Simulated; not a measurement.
# MoS2: further runs

One slab, MoS2, is run at these levels: PBEsol; tasks: band structure, Born charges and dielectric tensor.

Program: an electronic-structure code. These are calculated values, not measurements. Logs are shortened: lines on timing, memory, paths and dates and some standing lists are left out, and cuts for length are marked.

## (1) Starting point

The cell holds a slab with vacuum, 6 atoms: a = 3.185 Å, b = 3.185 Å, c = 21.671 Å, α = 90.00°, β = 90.00°, γ = 120.00°.

## (2) Band structure, PBEsol, spin-orbit coupling, no magnetisation

Contents of input.yaml:

```yaml
crystal:
  lattice:
    - [3.184541456, 0.0, 0.0]
    - [-1.592270728, 2.7578938003, 0.0]
    - [0.0, 0.0, 21.67053472]
  atoms:
    - { symbol: Mo, position: [0.3333333333, 0.6666666667, 0.85116023] }
    - { symbol: Mo, position: [0.6666666667, 0.3333333333, 0.14883977] }
    - { symbol: S, position: [0.6666666667, 0.3333333333, 0.77962539] }
    - { symbol: S, position: [0.3333333333, 0.6666666667, 0.077251] }
    - { symbol: S, position: [0.6666666667, 0.3333333333, 0.922749] }
    - { symbol: S, position: [0.3333333333, 0.6666666667, 0.22037461] }
hamiltonian:
  xc: pbesol
  pseudopotentials: { kind: paw_fr }
magnetization:
  noncollinear: true
  spin_orbit: true
kpoints:
  mp_grid: { grid: [10, 10, 2] }
  band_path:
    path:
      - [[0.0, 0.0, 0.0], [0.5, 0.0, 0.0], [0.3333333333, 0.3333333333, 0.0], [0.0, 0.0, 0.0], [0.0, 0.0, 0.5], [0.5, 0.0, 0.5], [0.3333333333, 0.3333333333, 0.5], [0.0, 0.0, 0.5]]
      - [[0.5, 0.0, 0.5], [0.5, 0.0, 0.0]]
      - [[0.3333333333, 0.3333333333, 0.0], [0.3333333333, 0.3333333333, 0.5]]
    npoints: 14
scf:
  occupations: { method: fermi_dirac, width: 0.05 }
  n_extra_bands: 15
output:
  forces: true
  stress: true
  eigenvalues: true
  fatbands: false
  write_density: true
  write_potential: true
  elf: true
  volumetric_format: npy
```

Potentials or basis: built-in PAW.

On the command line:

```
$ dft run input.yaml --threads 2 --pin off --max-ram 5632MiB --backend cpu --events-out ev --progress --plain --runs-dir out
```

Standard output:

```text
Warning: RAYON_NUM_THREADS=2 ignored (pool sized by the plan → 2); use --threads N
scf.n_extra_bands = 15 over 52 filled bands (N_el = 52.0): the run solves 67 bands
Engine: dft, x86_64-unknown-linux-gnu
Pseudopotentials: kind: paw_fr
Pseudopotential: Mo, paw_fr, valence charge 14, recommended cutoff 420 eV (normal), Mo.paw#standard-fr
Pseudopotential: S, paw_fr, valence charge 6, recommended cutoff 420 eV (normal), S.paw#standard-fr
Functional definition: PBEsol
  exchange = pbesol_x
  correlation = pbesol_c
non-collinear run that drives no moment, with spin-orbit: no starting moment large enough to seed its density (crystal.atoms[].spin), no starting occupations that ask for one, no magnetisation constraint and no magnetic field, so the semilocal B_xc is pinned to zero
Crystal: 6 atoms, lattice volume = 190.324 Å³
Basis set: ecut = 420 eV, 3721 PW (Γ), exchange–correlation on 48×48×300 points (8 copies of the dense FFT grid, shifted against one another)
Bands: 67, of which v1, the nominal top of the filled ones, is band 52 counted from 1 (51 counted from 0)
Symmetry: 12 space group operations + 12 with time reversal
Magnetic group: BNS 164.86 (UNI 1316), of the structure as read, at distance tolerance 5.8e-5 Å
k-points: 28 of 200
Projection manifold: j_resolved (fully-relativistic pseudo-atomic orbitals)
Non-local potential: Mo, projectors of the file, l = 0: 3, l = 1: 4, l = 2: 4, l = 3: 2
Non-local potential: S, projectors of the file, l = 0: 2, l = 1: 4, l = 2: 4
PAW form: soft (Blöchl's): semilocal exchange-correlation on the pseudo side does not see the compensation charge
PAW frozen core: Mo, regenerated for the run's functional, and the local potential with it (the file was generated under x = pbe(κ = 0.804, μ = 0.2195149727645171), c = pbe(β = 0.06672455060314922))
PAW frozen core: S, regenerated for the run's functional, and the local potential with it (the file was generated under x = pbe(κ = 0.804, μ = 0.2195149727645171), c = pbe(β = 0.06672455060314922))
PAW one-centre angular grid: Mo, 590 points (default); XC on 64 Gauss nodes
PAW one-centre angular grid: S, 110 points (default); XC on 64 Gauss nodes
Initial density: superposition of atomic densities (neutral atoms: chi_scale 0, normalization atom)
Initial wavefunctions: pseudopotential atomic-orbital guess
Functional: x = pbesol(κ = 0.804, μ = 0.12345679012345678), c = pbesol(β = 0.046)
SCF iter   1: F=—  HF=-13345.548965 eV  |F-HF|=—  |Δ(HF+E_count)|=         —  Δρ=6.63e-2  dr2=1.26e1  dr2_m=0.00e0 (ungated)  ethr=3.10e-3  |M|=0.00e0 ∫|m|=0.00e0 μB  |m|>n=0.0e0 m-floor=0.0e0 τ_xc=0.0e0  β_m=0.30  ⟨swp⟩=11.5  Hψ=11203  notcnv=0
preconditioner: auto → none  [insulator: Δε(μ)=1.414 eV  Ē_g=8.843 eV  σ=0.050 eV  W_gap=1.00  n_scr=14 (ndim 8)  ℏωp=16.1 eV  f_vac=0.404  D(μ)=0.00/eV (n_scr^D=0)  ε∞_Penn≈4.3]
SCF iter   2: F=—  HF=-13343.677995 eV  |F-HF|=—  |Δ(HF+E_count)|=    1.87e0  Δρ=3.30e-2  dr2=6.77e0  dr2_m=0.00e0 (ungated)  ethr=3.10e-3  |M|=0.00e0 ∫|m|=0.00e0 μB  |m|>n=0.0e0 m-floor=0.0e0 τ_xc=0.0e0  β_m=0.26  ⟨swp⟩=3.9  Hψ=4636  notcnv=0  defer=120
SCF iter   3: F=—  HF=-13342.775976 eV  |F-HF|=—  |Δ(HF+E_count)|=   9.02e-1  Δρ=2.18e-2  dr2=8.18e-1  dr2_m=0.00e0 (ungated)  ethr=3.10e-3  |M|=0.00e0 ∫|m|=0.00e0 μB  |m|>n=0.0e0 m-floor=0.0e0 τ_xc=0.0e0  β_m=0.30  ⟨swp⟩=2.9  Hψ=3407  notcnv=0  defer=144
SCF iter   4: F=—  HF=-13342.601020 eV  |F-HF|=—  |Δ(HF+E_count)|=   1.75e-1  Δρ=9.13e-3  dr2=8.15e-2  dr2_m=0.00e0 (ungated)  ethr=1.57e-3  |M|=0.00e0 ∫|m|=0.00e0 μB  |m|>n=0.0e0 m-floor=0.0e0 τ_xc=0.0e0  β_m=0.46  ⟨swp⟩=2.3  Hψ=2883  notcnv=0  defer=128
SCF iter   5: F=—  HF=-13342.670045 eV  |F-HF|=—  |Δ(HF+E_count)|=   6.90e-2  Δρ=6.56e-3  dr2=9.52e-1  dr2_m=0.00e0 (ungated)  ethr=1.57e-4  |M|=0.00e0 ∫|m|=0.00e0 μB  |m|>n=0.0e0 m-floor=0.0e0 τ_xc=0.0e0  β_m=0.46  ⟨swp⟩=4.4  Hψ=4645  notcnv=0  defer=124
SCF iter   6: F=—  HF=-13342.586237 eV  |F-HF|=—  |Δ(HF+E_count)|=   8.38e-2  Δρ=1.75e-3  dr2=2.37e-2  dr2_m=0.00e0 (ungated)  ethr=1.57e-4  |M|=0.00e0 ∫|m|=0.00e0 μB  |m|>n=0.0e0 m-floor=0.0e0 τ_xc=0.0e0  β_m=0.62  ⟨swp⟩=3.4  Hψ=3448  notcnv=0  defer=116
SCF iter   7: F=—  HF=-13342.584104 eV  |F-HF|=—  |Δ(HF+E_count)|=   2.13e-3  Δρ=1.86e-4  dr2=1.10e-4  dr2_m=0.00e0 (ungated)  ethr=4.55e-5  |M|=0.00e0 ∫|m|=0.00e0 μB  |m|>n=0.0e0 m-floor=0.0e0 τ_xc=0.0e0  β_m=0.61  ⟨swp⟩=2.0  Hψ=2325  notcnv=0  defer=116
SCF iter   8: F=—  HF=-13342.584181 eV  |F-HF|=—  |Δ(HF+E_count)|=   7.69e-5  Δρ=9.33e-5  dr2=1.95e-5  dr2_m=0.00e0 (ungated)  ethr=2.12e-7  |M|=0.00e0 ∫|m|=0.00e0 μB  |m|>n=0.0e0 m-floor=0.0e0 τ_xc=0.0e0  β_m=0.77  ⟨swp⟩=2.9  Hψ=3682  notcnv=0  defer=116
SCF iter   9: F=—  HF=-13342.584064 eV  |F-HF|=—  |Δ(HF+E_count)|=   1.17e-4  Δρ=2.57e-5  dr2=2.29e-6  dr2_m=0.00e0 (ungated)  ethr=3.74e-8  |M|=0.00e0 ∫|m|=0.00e0 μB  |m|>n=0.0e0 m-floor=0.0e0 τ_xc=0.0e0  β_m=0.70  ⟨swp⟩=2.2  Hψ=3206  notcnv=0  defer=116
SCF iter  10: F=—  HF=-13342.584063 eV  |F-HF|=—  |Δ(HF+E_count)|=   5.26e-7  Δρ=5.09e-6  dr2=1.00e-7  dr2_m=0.00e0 (ungated)  ethr=1.92e-10  |M|=0.00e0 ∫|m|=0.00e0 μB  |m|>n=0.0e0 m-floor=0.0e0 τ_xc=0.0e0  β_m=0.71  ⟨swp⟩=17.4  Hψ=17711  notcnv=0
SCF iter  11: F=-13342.584063 eV  HF=-13342.584063 eV  |F-HF|=3.25e-8  |Δ(HF+E_count)|=   1.09e-8  Δρ=2.35e-6  dr2=3.64e-8  dr2_m=0.00e0 (ungated)  ethr=1.92e-10  |M|=0.00e0 ∫|m|=0.00e0 μB  |m|>n=0.0e0 m-floor=0.0e0 τ_xc=0.0e0  ⟨swp⟩=9.0  Hψ=12262  notcnv=0
SCF 1 converged in 11 iterations: F = -13342.584063 eV  dr2 = 3.64e-8
NSCF: frozen V_eff on 129 k-points
WARN: The output density's exchange-correlation potential varies sharply where the density is thin. Do not read a vacuum level from v_tot or v_xc, or from such a field of the output density. On a cell that repeats whose density bears no net charge and no dipole along the vacuum's axis use v_es (v_loc + v_h of the components); under efield.dipole_correction with no amplitude use v_es + v_field, which holds any external_charges[].barrier, or the levels of the report's work_function block, which leave it out; under a non-zero efield.amplitude the vacuum is tilted and has no level; on a cell that repeats and bears such a dipole with no correction it is tilted too, and efield.dipole_correction with no amplitude gives each side of its ramp a level where efield: is served; in a cell that repeats whose density bears a net charge (total_charge, or a fill off its count) it is curved and has none; of a slab under crystal.periodic whose density bears no net charge use v_es, which has a level on each side, short of where the two are joined; of another it falls or rises all the way out and has none; of a slab beside external_charges read slab_vacuum_level instead, which it has where they leave it neutral. The grid or the basis barely resolves most such structure, and the values can differ between equally converged runs; as a rule a tighter scf.convergence.dr2_threshold does not remove it. Where the density itself ripples (under the LDA too) a higher basis.ecutwfc lessens it. The files hold the spikes' plane waves up to the density's cutoff. Files: v_tot_of_output_density and the like, and their columns of v_z.tsv (output.write_potential); v_xc_of_output_density and the like, and their columns of v_comp_z.tsv (output.write_potential_components). Measured: with its Gaussian average of σ = 0.25 Å subtracted twice, the exchange-correlation potential is over 0.1 eV at 345 of the grid points where the equally averaged density (valence and model cores) is under 1e-3 e/Å³, and 0.755 eV at the most among them, at an averaged density of 8.5e-8 e/Å³. The input density's (outcome.potential() and, of a run that writes arrays, v_tot and v_xc) is over 0.1 eV, so measured, at 417 points of its own thin density, 0.799 eV at the most. See output.write_potential in the manual, Limitations
SCF converged after 11 iterations
Magnetization: |M| = 0.0000 μB,  M = (+0.0000, +0.0000, +0.0000) μB
Absolute magnetization: 0.0000 μB (∫|m|)
  site 0: m = (+0.0000, +0.0000, +0.0000) μB, |m| = 0.0000 μB  (R = 0.99 Å)
  site 1: m = (+0.0000, +0.0000, +0.0000) μB, |m| = 0.0000 μB  (R = 0.99 Å)
  site 2: m = (+0.0000, +0.0000, +0.0000) μB, |m| = 0.0000 μB  (R = 0.99 Å)
  site 3: m = (+0.0000, +0.0000, +0.0000) μB, |m| = 0.0000 μB  (R = 0.99 Å)
  site 4: m = (+0.0000, +0.0000, +0.0000) μB, |m| = 0.0000 μB  (R = 0.99 Å)
  site 5: m = (+0.0000, +0.0000, +0.0000) μB, |m| = 0.0000 μB  (R = 0.99 Å)
Free energy (F): -13342.584063 eV
Harris-Foulkes:  -13342.584063 eV  (|F-HF|=3.25e-8)
Internal energy: -13342.584063 eV  (E = F + TS)
E sigma→0 (E₀):  -13342.584063 eV
Entropy (-TS):   -0.000000 eV (-0.000 meV/atom)
Fermi energy:    4.108850 eV
--- Per-component energies (eV) ---
  E_band       = -682.295215
  E_kinetic    = 1309.353029
  E_local      = -24651.176481  (includes V_loc(G=0)·N_el)
  E_nonlocal   = 401.836122
  E_hartree    = 11686.964361
  E_xc         = -749.913090
  E_vxc        = -807.227447  (∫ρ·V_xc dr)
  E_paw        = -8625.483597  (= ΣΔE_a)
  E_vpaw       = -309.024085  (= ΣTr[D̂ρ^β])
  E_aug_tail   = 0.000078  (compensation charges beyond the density's cutoff)
  E_ewald      = 7285.166613
  E_core_change = 0.668901  (= ΣΔE_core)
  E_smearing   = -0.000000  (= −TS)
  E_closure    = -0.000000  (closes the sum)
  Σ components = -13342.584063   (vs F -13342.584063, Δ=0.00e0)
--- Forces (eV/Å), atoms counted from 1 ---
  atom   1  Mo    -0.00000000     0.00000000     0.00604412
  atom   2  Mo     0.00000000     0.00000000    -0.00604412
  atom   3  S      0.00000000    -0.00000000     0.13234783
  atom   4  S      0.00000000     0.00000000     0.11579994
  atom   5  S      0.00000000    -0.00000000    -0.11579994
  atom   6  S     -0.00000000     0.00000000    -0.13234783
  max |Σ_I F_I| component: 2.31e-18 eV/Å
--- Stress (GPa, compression-positive) ---
       -2.356026       0.000000       0.000000
        0.000000      -2.356026       0.000000
        0.000000       0.000000      -0.770366
  P = ⅓ Tr σ = -1.8275 GPa (-18.275 kbar)
--- Band table (eV; the first three rows and the last of 28) ---
  k-point 0: bands = ["-57.6523", "-57.6523", "-57.6523", "-57.6523", "-33.4233", "-33.4233", "-33.4233", "-33.4233", "-30.9810", "-30.9810", "-30.9810", "-30.9810", "-30.8290", "-30.8290", "-30.8290", "-30.8290", "-11.0494", "-11.0494", "-10.9781", "-10.9781", "-9.7110", "-9.7110", "-9.5893", "-9.5893", "-2.7492", "-2.7492", "-2.4044", "-2.4044", "0.3808", "0.3808", "0.3837", "0.3837", "0.4438", "0.4438", "0.4484", "0.4484", "0.9480", "0.9480", "1.4983", "1.4983", "1.5090", "1.5090", "1.5830", "1.5830", "1.5940", "1.5940", "1.7672", "1.7672", "2.9814", "2.9814", "3.4813", "3.4813", "5.8136", "5.8136", "5.8211", "5.8211", "5.8936", "5.8936", "5.9019", "5.9019", "6.1370", "6.1370", "6.1374", "6.1374", "6.1803", "6.1803", "6.1810"]
  k-point 1: bands = ["-57.6523", "-57.6523", "-57.6523", "-57.6523", "-33.4233", "-33.4233", "-33.4233", "-33.4233", "-30.9810", "-30.9810", "-30.9810", "-30.9810", "-30.8291", "-30.8291", "-30.8290", "-30.8290", "-11.0494", "-11.0494", "-10.9781", "-10.9781", "-9.7110", "-9.7110", "-9.5893", "-9.5893", "-2.7492", "-2.7492", "-2.4044", "-2.4044", "0.3808", "0.3808", "0.3837", "0.3837", "0.4438", "0.4438", "0.4484", "0.4484", "0.9480", "0.9480", "1.4983", "1.4983", "1.5090", "1.5090", "1.5830", "1.5830", "1.5940", "1.5940", "1.7672", "1.7672", "2.9814", "2.9814", "3.4812", "3.4812", "5.8136", "5.8136", "5.8211", "5.8211", "5.8936", "5.8936", "5.9019", "5.9019", "6.1370", "6.1370", "6.1374", "6.1374", "6.1803", "6.1803", "6.1810"]
  k-point 2: bands = ["-57.6487", "-57.6487", "-57.6487", "-57.6487", "-33.4331", "-33.4331", "-33.4331", "-33.4331", "-30.9854", "-30.9854", "-30.9854", "-30.9854", "-30.8529", "-30.8529", "-30.8529", "-30.8529", "-10.9010", "-10.9010", "-10.8304", "-10.8304", "-9.6490", "-9.6490", "-9.5328", "-9.5328", "-2.5841", "-2.5841", "-2.2415", "-2.2415", "0.0903", "0.0903", "0.0965", "0.0965", "0.4741", "0.4741", "0.5688", "0.5688", "0.5780", "0.5780", "0.8578", "0.8578", "1.3125", "1.3125", "1.3228", "1.3228", "1.8175", "1.8175", "2.1921", "2.1921", "2.9323", "2.9323", "3.3093", "3.3093", "5.6644", "5.6644", "5.6926", "5.6926", "5.7654", "5.7654", "5.8673", "5.8673", "5.9572", "5.9572", "6.0108", "6.0108", "6.1193", "6.1193", "6.1383"]
  k-point 27: bands = ["-57.6104", "-57.6104", "-57.6104", "-57.6104", "-33.5556", "-33.5556", "-33.5322", "-33.5322", "-31.1355", "-31.1355", "-31.0903", "-31.0903", "-31.0145", "-31.0145", "-31.0022", "-31.0022", "-8.9344", "-8.9344", "-8.8710", "-8.8710", "-8.7892", "-8.7892", "-8.7760", "-8.7760", "-2.3099", "-2.3099", "-2.2661", "-2.2661", "-1.8074", "-1.8074", "-1.7492", "-1.7492", "-0.7899", "-0.7899", "-0.7381", "-0.7381", "-0.4558", "-0.4558", "-0.3637", "-0.3637", "0.0611", "0.0611", "0.2046", "0.2046", "1.0578", "1.0578", "1.1670", "1.1670", "2.8664", "2.8664", "3.0097", "3.0097", "4.8500", "4.8500", "4.8752", "4.8752", "6.0210", "6.0210", "6.3461", "6.3461", "6.4578", "6.4578", "6.6049", "6.6049", "7.8246", "7.8246", "7.9863"]
```

Wall time 1.8 min (2 threads of Intel Xeon 6975P-C (Granite Rapids), shared host); peak memory 2 GiB.

Results:

* Free energy: -13342.5841 eV
* Largest force: 0.132 eV/Å
* Band gap on the k mesh: 1.37 eV, indirect (least direct gap 1.84 eV)
* Band gap along the path: 1.23 eV, indirect (least direct gap 1.58 eV)

Forces on the atoms (eV/Å):
```
Mo   0.000  0.000  0.006
Mo   0.000  0.000 -0.006
S    0.000  0.000  0.132
S    0.000  0.000  0.116
S    0.000  0.000 -0.116
S    0.000  0.000 -0.132
```

Levels at the corners of the path, in eV from the valence-band top:
```
point  band 48  band 49  band 50  band 51  band 52  band 53  band 54  band 55  band 56  band 57
    Γ    -1.71    -0.50    -0.50     0.00     0.00     2.33     2.33     2.34     2.34     2.41
    M    -1.37    -1.04    -1.04    -1.01    -1.01     1.83     1.83     1.84     1.84     2.33
    K    -2.46    -0.50    -0.50    -0.34    -0.34     1.23     1.23     1.24     1.24     2.51
    Γ    -1.71    -0.50    -0.50     0.00     0.00     2.33     2.33     2.34     2.34     2.41
    A    -1.71    -0.50    -0.50     0.00     0.00     2.33     2.33     2.34     2.34     2.41
    L    -1.37    -1.04    -1.04    -1.01    -1.01     1.83     1.83     1.84     1.84     2.33
    H    -2.46    -0.50    -0.50    -0.34    -0.34     1.23     1.23     1.24     1.24     2.51
    A    -1.71    -0.50    -0.50     0.00     0.00     2.33     2.33     2.34     2.34     2.41
    L    -1.37    -1.04    -1.04    -1.01    -1.01     1.83     1.83     1.84     1.84     2.33
    M    -1.37    -1.04    -1.04    -1.01    -1.01     1.83     1.83     1.84     1.84     2.33
    K    -2.46    -0.50    -0.50    -0.34    -0.34     1.23     1.23     1.24     1.24     2.51
    H    -2.46    -0.50    -0.50    -0.34    -0.34     1.23     1.23     1.24     1.24     2.51
```

Caveat: the k mesh misses the band edges, so the gap on the mesh is wider than the one along the path; the PAW data sets come from PBE, with cores solved anew for the run's functional, which leaves a small shift of forces and pressure.

(Continued in part 2 of 2.)
